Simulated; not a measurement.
## Relaxing ZrAu2

Method: DFT PBE, scalar-relativistic, plane waves, PAW. Settings: 420 eV cutoff, 10×10×4 k-mesh, Gaussian smearing of 0.10 eV, no spin polarisation.

What was changed: biaxial strain in the a-b plane, c and atoms relaxed: +6.0 %.

Spin–orbit coupling is left out, which can shift energies with elements as heavy as these.

Input:

```yaml
crystal:
  lattice:
    - [3.810949617, 0.0, 0.0]
    - [0.0, 3.810949617, 0.0]
    - [0.0, 0.0, 8.5330188823]
  atoms:
    - { symbol: Zr, position: [0.0, 0.0, 0.0] }
    - { symbol: Zr, position: [0.5, 0.5, 0.5] }
    - { symbol: Au, position: [0.5, 0.5, 0.166696925] }
    - { symbol: Au, position: [0.0, 0.0, 0.333303075] }
    - { symbol: Au, position: [0.0, 0.0, 0.666696925] }
    - { symbol: Au, position: [0.5, 0.5, 0.833303075] }
basis:
  ecutwfc: 420
kpoints:
  mp_grid: { grid: [10, 10, 4] }
hamiltonian:
  xc: pbe
scf:
  occupations: { method: gaussian, width: 0.1 }
output:
  forces: true
  stress: true
  eigenvalues: true
relax:
  adjacent_minimum: "off"
  f_tol: 0.008
  max_steps: 40
  cell: { stress_tol: 0.05, fix: [a, b, gamma] }
```

F is the free energy. Steps run on the plane waves of an earlier cell, but the last one, and at times one on the way, on a freshly chosen basis, so a repeated geometry can differ a little in energy. The held parts of the cell keep their stress, so P needn't end at zero.

Steps:

```csv
step,F − F(1) (eV),largest force component (eV/Å),V (Å³/atom),P (GPa)
1,0.0000,0.059,20.655,-7.44
2,0.0006,0.072,20.531,-6.53
3,-0.0014,0.003,20.603,-7.06
4,-0.0013,0.003,20.603,-7.06
```

Relaxed structure:

```xyz
6
Lattice="3.8109 0.0000 0.0000 0.0000 3.8109 0.0000 0.0000 0.0000 8.5116" Properties=species:S:1:pos:R:3 pbc="T T T"
Zr    0.0000    0.0000    0.0000
Zr    1.9055    1.9055    4.2558
Au    1.9055    1.9055    1.4146
Au    0.0000    0.0000    2.8412
Au    0.0000    0.0000    5.6704
Au    1.9055    1.9055    7.0970
```

The structure is tetragonal, space group I4/mmm (No. 139). Conventional cell: a = 3.811 Å, b = 3.811 Å, c = 8.512 Å, α = 90.00°, β = 90.00°, γ = 90.00°. Zr (site symmetry 4/mmm) is surrounded by 10 Au at 2.84 to 3.04 Å. Around Au (site symmetry 4mm) lie 5 Au at 2.83 to 3.05 Å and 5 Zr at 2.84 to 3.04 Å.

The run converged. The run took roughly 100 core-seconds.